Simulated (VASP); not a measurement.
# MnB under changes of volume

One of the cells (8.757 Å³/atom); the others are scaled copies at fixed shape and fractional positions:

```
Mn B
1.0
     5.60003    0.00000    0.00000
     0.00000    2.99656    0.00000
     0.00000    0.00000    4.17471
Mn B
4 4
Direct
  0.82412 0.75000 0.87917
  0.67588 0.25000 0.37917
  0.32412 0.75000 0.62083
  0.17588 0.25000 0.12083
  0.96590 0.75000 0.38720
  0.53410 0.25000 0.88720
  0.46590 0.75000 0.11280
  0.03410 0.25000 0.61280
```

| Quantity | Value |
| --- | --- |
| Program | VASP 6.6.1 |
| Functional | PBE |
| Potentials or basis | VASP PAW PBE potentials, release 64 (Mn_pv, B) |
| Cutoff | 520 eV |
| k mesh | 5 × 9 × 7 |
| Occupations | fermi-dirac, width 0.05 eV |
| Spin | collinear spin, ferromagnetic start |
| Starting moments | [4.0, 4.0, 4.0, 4.0, 0.0, 0.0, 0.0, 0.0] μB |

```csv
volume (Å³/atom),energy over the lowest point (meV/atom),pressure (GPa),moment (μB per cell),largest force (eV/Å)
8.070,8.62,9.6,7.13,0.246
8.242,1.27,3.6,7.34,0.189
8.413,0.00,-1.8,7.53,0.141
8.757,13.50,-11.2,7.81,0.087
8.929,?,?,?,?
9.100,45.72,-19.0,8.01,0.108
```

Task: What does the run at 8.929 Å³/atom give?

Result: Energy over the lowest point 27.49 meV/atom; pressure -15.3 GPa; moment 7.91 μB per cell; largest force 0.098 eV/Å.

Worked out: A Birch-Murnaghan fit of order 3 (a polynomial in V^(-2/3)) to the other rows has its minimum at 8.37 Å³/atom with B0 = V·E''(V) = 257 GPa and B' = 3.1 at fixed shape and positions, which overstates the stiffness. It gives 27.51 meV/atom at 8.929 Å³/atom, against the run's 27.49, and -dE/dV = -15.1 GPa, against -15.3. A parabola through the other rows of the moment, of slope 0.559 μB per Å³/atom there, gives 7.92 μB, against the run's 7.91.

Energies are extrapolated to zero smearing.

Cost: 6 timed runs behind this (PBE equation of state; inputs of 8 atoms) took 4.8 to 5.5 min of wall time each (median 5.1 min), on one MPI rank of Intel Xeon Platinum 8259CL (Skylake/Cascade Lake). Launch command: `mpirun -np 1 vasp_std > vasp.out`. The hosts were shared with other jobs, which can slow a run.
